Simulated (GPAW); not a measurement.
# Se (P3_121) in GPAW: notebook

The runs below take Se through relaxation of cell and atoms, single point, with revPBE+D3(BJ), revPBE+D4, PBE.

Program: GPAW 26.7.0. These are calculated values, not measurements. Logs are shortened: lines on timing, memory, paths and dates and some standing lists are left out, and cuts for length are marked. The log counts tension as positive stress, the text compression.

## 1. Starting point

Symmetry: P3_121, No. 152, trigonal system. Conventional cell: a = 4.366 Å, b = 4.366 Å, c = 4.954 Å, α = 90.00°, β = 90.00°, γ = 120.00°. Se (site symmetry 2) is surrounded by 2 Se at 2.37 Å.

## 2. Relaxation of cell and atoms, revPBE+D3(BJ)

run.py

```python
from ase import Atoms
from ase.calculators.mixing import SumCalculator
from ase.filters import FrechetCellFilter
from ase.io import write
from ase.optimize import BFGS
from dftd3.ase import DFTD3
from gpaw import GPAW, PW

atoms = Atoms(['Se', 'Se', 'Se'],
              cell=[[4.3662, 0.0, 0.0],
                    [-2.1831, 3.781240118, 0.0],
                    [0.0, 0.0, 4.9536]],
              scaled_positions=[[0.7746, 0.7746, 0.0],
                                [0.0, 0.2254, 0.6666666667],
                                [0.2254, 0.0, 0.3333333333]],
              pbc=True)

calc = GPAW(mode=PW(600),
            xc='revPBE',
            kpts={'size': (7, 7, 6), 'gamma': True},
            occupations={'name': 'fermi-dirac', 'width': 0.05},
            nbands=19,
            convergence={'density': 1e-05, 'forces': 0.0001},
            maxiter=150,
            txt='gpaw.txt')
atoms.calc = SumCalculator([calc, DFTD3(method='revpbe', damping='d3bj')])
opt = BFGS(FrechetCellFilter(atoms), trajectory='relax.traj', logfile='-')
done = opt.run(fmax=0.02, steps=60)
calc.write('gs.gpw')
write('result.traj', atoms)
print('Converged:', done)
print('Cell:', atoms.cell.cellpar().round(4))
print('Volume:', round(atoms.get_volume(), 4))
print(atoms.get_scaled_positions().round(5))
```

Potentials or basis: the program's PAW data sets (release 1.2.1) made for this functional, pw.

Command:

```sh
$ OMP_NUM_THREADS=1 python run.py
```

gpaw.txt:

```text
__  _  _
 | _ |_)|_||  |
 |__||  | ||/\| - 26.7.0

Input parameters:
  mode=PW(ecut=600.0),
  convergence={'density': 1e-05, 'forces': 0.0001},
  kpts=MonkhorstPack(size=(7, 7, 6), gamma=True),
  maxiter=150,
  nbands=19,
  occupations=Occupations(name='fermi-dirac', width=0.05),
  xc=XC(name='revPBE')

Diagonalizing LCAO Hamiltonian
Converting LCAO to pw mode

       Se

           Se
              Se

Atoms  # Å, Bohr magnetons
|   | symbol |         x |        y |        z |    initial magnetic moments |
|---|--------|-----------|----------|----------|-----------------------------|
| 0 |     Se |  1.691029 | 2.928949 | 0.000000 | ( 0.0000,  0.0000,  0.0000) |
| 1 |     Se | -0.492071 | 0.852292 | 3.302400 | ( 0.0000,  0.0000,  0.0000) |
| 2 |     Se |  0.984141 | 0.000000 | 1.651200 | ( 0.0000,  0.0000,  0.0000) |

Unit cell  # Å
| periodic |         x |        y |        z |  lengths |     angles |
|----------|-----------|----------|----------|----------|------------|
|      yes |  4.366200 | 0.000000 | 0.000000 | 4.366200 |  90.000000 |
|      yes | -2.183100 | 3.781240 | 0.000000 | 4.366200 |  90.000000 |
|      yes |  0.000000 | 0.000000 | 4.953600 | 4.953600 | 120.000000 |

Number of symmetries: 2
Symmetry operations  # r_c * U_cc + t_c -> r_c
|   | kind |            matrix            |
|---|------|------------------------------|
| 0 |  E   |  1, 0, 0,  0, 1, 0,  0, 0, 1 |
| 1 |  C2  |  0, 1, 0,  1, 0, 0,  0, 0,-1 |

BZ-sampling:
  Number of BZ points: 294
  Number of IBZ points: 88

  Monkhorst-Pack size: [7, 7, 6]
  Monkhorst-Pack shift: [0.0, 0.0, 0.08333333333333333]

K-points  # in reciprocal-cell coordinates
|     |                                coordinates |     weight |
|-----|--------------------------------------------|------------|
|   0 | (  0.00000000,   0.00000000,   0.00000000) | 0.00340136 |
|   1 | (  0.00000000,   0.00000000,   0.16666667) | 0.00680272 |
|   2 | (  0.00000000,   0.00000000,   0.33333333) | 0.00680272 |
|   3 | (  0.00000000,   0.00000000,   0.50000000) | 0.00340136 |
|   4 | (  0.14285714,  -0.14285714,  -0.33333333) | 0.00680272 |
|   5 | (  0.14285714,  -0.14285714,  -0.16666667) | 0.00680272 |
|   6 | (  0.14285714,  -0.14285714,   0.00000000) | 0.00680272 |
|   7 | (  0.14285714,  -0.14285714,   0.16666667) | 0.00680272 |
|   8 | (  0.14285714,  -0.14285714,   0.33333333) | 0.00680272 |
[... 159 lines left out ...]
Forces  # eV/Ang
|        x |        y |        z |
|----------|----------|----------|
| -0.20486 | -0.35482 |  0.00000 |  # Se   0
| -0.20486 |  0.35483 |  0.00001 |  # Se   1
|  0.40972 |  0.00000 | -0.00001 |  # Se   2

Interpolating wave functions to new cell

        Se

           Se
              Se

Atoms  # Å, Bohr magnetons
|   | symbol |         x |         y |         z |    initial magnetic moments |
|---|--------|-----------|-----------|-----------|-----------------------------|
| 0 |     Se |  1.686893 |  2.921785 | -0.000000 | ( 0.0000,  0.0000,  0.0000) |
| 1 |     Se | -0.495009 |  0.857380 |  3.305825 | ( 0.0000,  0.0000,  0.0000) |
| 2 |     Se |  0.990017 | -0.000000 |  1.652912 | ( 0.0000,  0.0000,  0.0000) |

Unit cell  # Å
| periodic |         x |         y |         z |  lengths |     angles |
|----------|-----------|-----------|-----------|----------|------------|
|      yes |  4.363804 | -0.000000 |  0.000000 | 4.363804 |  90.000000 |
|      yes | -2.181902 |  3.779165 | -0.000000 | 4.363804 |  90.000000 |
|      yes |  0.000000 | -0.000000 |  4.958737 | 4.958737 | 120.000001 |

Number of symmetries: 2
Symmetry operations  # r_c * U_cc + t_c -> r_c
|   | kind |            matrix            |
|---|------|------------------------------|
| 0 |  E   |  1, 0, 0,  0, 1, 0,  0, 0, 1 |
| 1 |  C2  |  0, 1, 0,  1, 0, 0,  0, 0,-1 |

BZ-sampling:
  Number of BZ points: 294
  Number of IBZ points: 88
[... 105 lines left out ...]
SCF iterations
|iter     | |      energy | eigst |  dens |force |
|---------|-|-------------|-------|-------|------|
|iter:   1| |   -9.559850 | -2.17 |       |      |
|iter:   2| |   -9.556245 | -4.14 | -1.81 |      |
|iter:   3| |   -9.540879 | -3.37 | -1.86 |      |
|iter:   4| |   -9.540845 | -5.23 | -2.87 |      |
|iter:   5| |   -9.540851c| -6.48 | -3.29 |      |
|iter:   6| |   -9.540851c| -7.91c| -4.27 |      |
|iter:   7| |   -9.540851c| -8.01c| -4.75 |      |
|iter:   8| |   -9.540851c| -8.82c| -5.30c|      |
|iter:   9| |   -9.540851c| -9.25c| -5.59c|-3.72 |
|iter:  10| |   -9.540851c|-10.00c| -6.41c|-4.88c|

Converged in 10 steps
Energy contributions relative to reference atoms: (reference = -198324.380401)

Energy contributions:
  Kinetic:          20.086191
  Coulomb:         -19.581857
  Zero:             -0.032882
  External:          0.000000
  Xc:              -10.012303
  Entropy:          -0.000000
  Spinorbit:         0.000000
  ----------------------------
  Free energy:      -9.540851
  Extrapolated:     -9.540851

dipole moment: (-8.027068, -13.903290, -18.242857)  # |e|*Ang

Fermi level: 5.165
Eigenvalues  # (at kpt = [0.000, 0.000, 0.000])
| band index |      eig [eV] | occ [0-2] |
|------------|---------------|-----------|
|          0 |       -11.233 |     2.000 |
|          1 |        -7.141 |     2.000 |
|          2 |        -7.141 |     2.000 |
|          3 |         0.743 |     2.000 |
|          4 |         0.743 |     2.000 |
|          5 |         0.812 |     2.000 |
[... 2374 lines left out ...]
           Se
              Se

Atoms  # Å, Bohr magnetons
|   | symbol |         x |        y |         z |    initial magnetic moments |
|---|--------|-----------|----------|-----------|-----------------------------|
| 0 |     Se |  1.472021 | 2.549615 | -0.000000 | ( 0.0000,  0.0000,  0.0000) |
| 1 |     Se | -0.506264 | 0.876877 |  3.433639 | ( 0.0000,  0.0000,  0.0000) |
| 2 |     Se |  1.012529 | 0.000001 |  1.716823 | ( 0.0000,  0.0000,  0.0000) |

Unit cell  # Å
| periodic |         x |        y |         z |  lengths |     angles |
|----------|-----------|----------|-----------|----------|------------|
|      yes |  3.956567 | 0.000000 | -0.000001 | 3.956567 |  89.999978 |
|      yes | -1.978283 | 3.426487 |  0.000001 | 3.956567 |  90.000022 |
|      yes | -0.000001 | 0.000000 |  5.150462 | 5.150462 | 119.999992 |

Number of symmetries: 2
Symmetry operations  # r_c * U_cc + t_c -> r_c
|   | kind |            matrix            |
|---|------|------------------------------|
| 0 |  E   |  1, 0, 0,  0, 1, 0,  0, 0, 1 |
| 1 |  C2  |  0, 1, 0,  1, 0, 0,  0, 0,-1 |

BZ-sampling:
  Number of BZ points: 294
  Number of IBZ points: 88

  Monkhorst-Pack size: [7, 7, 6]
  Monkhorst-Pack shift: [0.0, 0.0, 0.08333333333333333]

K-points  # in reciprocal-cell coordinates
|     |                                coordinates |     weight |
|-----|--------------------------------------------|------------|
|   0 | (  0.00000000,   0.00000000,   0.00000000) | 0.00340136 |
|   1 | (  0.00000000,   0.00000000,   0.16666667) | 0.00680272 |
|   2 | (  0.00000000,   0.00000000,   0.33333333) | 0.00680272 |
|   3 | (  0.00000000,   0.00000000,   0.50000000) | 0.00340136 |
|   4 | (  0.14285714,  -0.14285714,  -0.33333333) | 0.00680272 |
|   5 | (  0.14285714,  -0.14285714,  -0.16666667) | 0.00680272 |
|   6 | (  0.14285714,  -0.14285714,   0.00000000) | 0.00680272 |
|   7 | (  0.14285714,  -0.14285714,   0.16666667) | 0.00680272 |
|   8 | (  0.14285714,  -0.14285714,   0.33333333) | 0.00680272 |
[... 151 lines left out ...]
Stress tensor  # eV/Ang^3
|         x |         y |         z |
|-----------|-----------|-----------|
| -0.033630 | -0.000002 | -0.000004 |
| -0.000002 | -0.033633 |  0.000003 |
| -0.000004 |  0.000003 | -0.032578 |

Forces  # eV/Ang
|        x |        y |        z |
|----------|----------|----------|
|  0.01043 |  0.01806 | -0.00000 |  # Se   0
|  0.01045 | -0.01808 |  0.00003 |  # Se   1
| -0.02089 |  0.00001 | -0.00003 |  # Se   2

# Writing to gs.gpw (mode='')
```

stdout:

```text
Step          Energy          fmax
BFGS:    0      -11.376540        0.449351
BFGS:    1      -11.385135        0.340516
BFGS:    2      -11.404286        0.374346
BFGS:    3      -11.411924        0.428128
BFGS:    4      -11.439252        0.504029
BFGS:    5      -11.473615        0.398111
BFGS:    6      -11.484328        0.298621
BFGS:    7      -11.495122        0.198960
BFGS:    8      -11.503584        0.335021
BFGS:    9      -11.505292        0.306067
BFGS:   10      -11.510540        0.224911
BFGS:   11      -11.516712        0.081866
BFGS:   12      -11.519293        0.056766
BFGS:   13      -11.520142        0.015965
Converged: True
Cell: [  3.9566   3.9566   5.1505  90.      90.     120.    ]
Volume: 69.8255
[[0.74409 0.74409 1.     ]
 [0.      0.25591 0.66667]
 [0.25591 0.      0.33333]]
```

It took 15 min on 1 thread of Arm Neoverse V1, shared host; peak memory 0.49 GiB.

What came out:

* Free energy: -11.5201 eV
* Relaxed volume: 23.28 Å³/atom
* Relaxed cell: a = 3.957 Å, b = 3.957 Å, c = 5.150 Å, α = 90.00°, β = 90.00°, γ = 120.00°
* Space group after relaxing (to 0.05 Å): P3_121 (No. 152)
* Energy gained by relaxing: 47.9 meV/atom
* Ionic steps: 14
* Pressure after relaxing: -0.1 GPa
* Largest force after relaxing: 0.015 eV/Å
* Band gap on the k mesh: 0.88 eV, indirect (least direct gap 1.08 eV)
* Dispersion energy per atom: -0.737 eV

Forces in eV/Å, atoms in the order of the input:
```
Se   0.008  0.013  0.000
Se   0.008 -0.013  0.000
Se  -0.015  0.000  0.000
```

The path:
```csv
step,energy change (eV),largest force (eV/Å),pressure (GPa),volume (Å³)
1,0.0000,0.4494,-0.03,81.78
2,-0.0086,0.3407,-0.45,81.78
3,-0.0277,0.0044,-1.76,81.38
4,-0.0354,0.0942,-2.12,80.79
5,-0.0627,0.2869,-2.66,77.91
6,-0.0971,0.3717,-2.05,72.63
7,-0.1078,0.3232,-0.94,70.20
8,-0.1186,0.2158,-0.21,69.87
9,-0.1270,0.0432,0.83,70.43
10,-0.1288,0.0009,0.70,70.15
11,-0.1340,0.0591,0.46,69.63
12,-0.1402,0.0902,0.09,69.31
13,-0.1428,0.0627,-0.10,69.53
14,-0.1436,0.0153,-0.07,69.83
```

Final structure:
```
CELL_PARAMETERS angstrom
3.95657 0.00000 0.00000
-1.97828 3.42649 0.00000
0.00000 0.00000 5.15046
ATOMIC_POSITIONS crystal
Se 0.74409 0.74409 0.00000
Se 0.00000 0.25591 0.66667
Se 0.25591 0.00000 0.33333
```

Levels at points of the mesh, in eV from the valence-band top:
```
           k point  band 5  band 6  band 7  band 8  band 9  band 10  band 11  band 12  band 13  band 14
(0.00, 0.00, 0.00)   -3.28   -3.28   -1.84   -1.84   -0.61     1.45     1.45     2.15     6.48     6.48
(0.00, 0.00, 0.50)   -3.04   -3.04   -1.42   -1.21   -1.21     0.88     0.95     0.95     5.51     7.06
```

Caveat: the real-space grid changes only in steps as the cell moves; an odd mesh through Γ misses points on the zone boundary, where band edges often lie; the volume moved by -15 % from the deposited cell, more than functionals usually miss.

[end of part 1 of 2]
